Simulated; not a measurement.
Geometry optimisation: input, command and trajectory.

```yaml
crystal:
  lattice:
    - [4.1259, 0.0, 0.0]
    - [0.0, 4.1259, 0.0]
    - [0.0, 0.0, 6.9579]
  atoms:
    - { symbol: Sr, position: [0.5, 0.0, 0.2015] }
    - { symbol: Sr, position: [0.0, 0.5, 0.7985] }
    - { symbol: Cl, position: [0.5, 0.0, 0.6429] }
    - { symbol: Cl, position: [0.0, 0.5, 0.3571] }
    - { symbol: F, position: [0.0, 0.0, 0.0] }
    - { symbol: F, position: [0.5, 0.5, 0.0] }
basis:
  ecutwfc: 420
kpoints:
  mp_grid: { grid: [6, 6, 4] }
hamiltonian:
  xc: pbe
scf:
  occupations: { method: gaussian, width: 0.02 }
output:
  forces: true
  stress: true
  eigenvalues: true
  write_density: true
  write_potential: true
  elf: true
  volumetric_format: npy
relax:
  adjacent_minimum: "off"
  f_tol: 0.01
  max_steps: 40
```

```bash
dft run input.yaml --threads 1 --pin off --max-ram 2560MiB --backend cpu --events-out ev --progress --plain --runs-dir out
```

The calculation used DFT PBE, scalar-relativistic, plane waves, PAW.

Of 3 frames 3 are shown, positions in Å and forces in eV/Å; the SCF threshold varies from step to step.

```xyz
6
Lattice="4.1259 0.0000 0.0000 0.0000 4.1259 0.0000 0.0000 0.0000 6.9579" Properties=species:S:1:pos:R:3:forces:R:3 pbc="T T T" step=1 free_energy_over_end_meV_per_atom=0.03
Sr    2.0629    0.0000    1.4020    0.0000    0.0000    0.0387
Sr    0.0000    2.0629    5.5559    0.0000    0.0000   -0.0387
Cl    2.0629    0.0000    4.4732    0.0000    0.0000    0.0038
Cl    0.0000    2.0629    2.4847    0.0000    0.0000   -0.0038
F     0.0000    0.0000    0.0000    0.0000    0.0000    0.0000
F     2.0629    2.0629    0.0000    0.0000    0.0000    0.0000
6
Lattice="4.1259 0.0000 0.0000 0.0000 4.1259 0.0000 0.0000 0.0000 6.9579" Properties=species:S:1:pos:R:3:forces:R:3 pbc="T T T" step=2 free_energy_over_end_meV_per_atom=0.02
Sr    2.0629    0.0000    1.4098    0.0000    0.0000   -0.0348
Sr    0.0000    2.0629    5.5481    0.0000    0.0000    0.0348
Cl    2.0629    0.0000    4.4752    0.0000    0.0000   -0.0111
Cl    0.0000    2.0629    2.4827    0.0000    0.0000    0.0111
F     0.0000    0.0000    0.0000    0.0000    0.0000    0.0000
F     2.0629    2.0629    0.0000    0.0000    0.0000    0.0000
6
Lattice="4.1259 0.0000 0.0000 0.0000 4.1259 0.0000 0.0000 0.0000 6.9579" Properties=species:S:1:pos:R:3:forces:R:3 pbc="T T T" step=3 free_energy_over_end_meV_per_atom=0.00
Sr    2.0629    0.0000    1.4062    0.0000    0.0000    0.0002
Sr    0.0000    2.0629    5.5517    0.0000    0.0000   -0.0002
Cl    2.0629    0.0000    4.4734    0.0000    0.0000   -0.0001
Cl    0.0000    2.0629    2.4845    0.0000    0.0000    0.0001
F     0.0000    0.0000    0.0000    0.0000    0.0000    0.0000
F     2.0629    2.0629    0.0000    0.0000    0.0000    0.0000
```

Time: 19 s on 1 thread of Intel(R) Xeon(R) Platinum 8259CL CPU @ 2.50GHz (Skylake/Cascade Lake), with other jobs on the host, peak memory 0.47 GiB.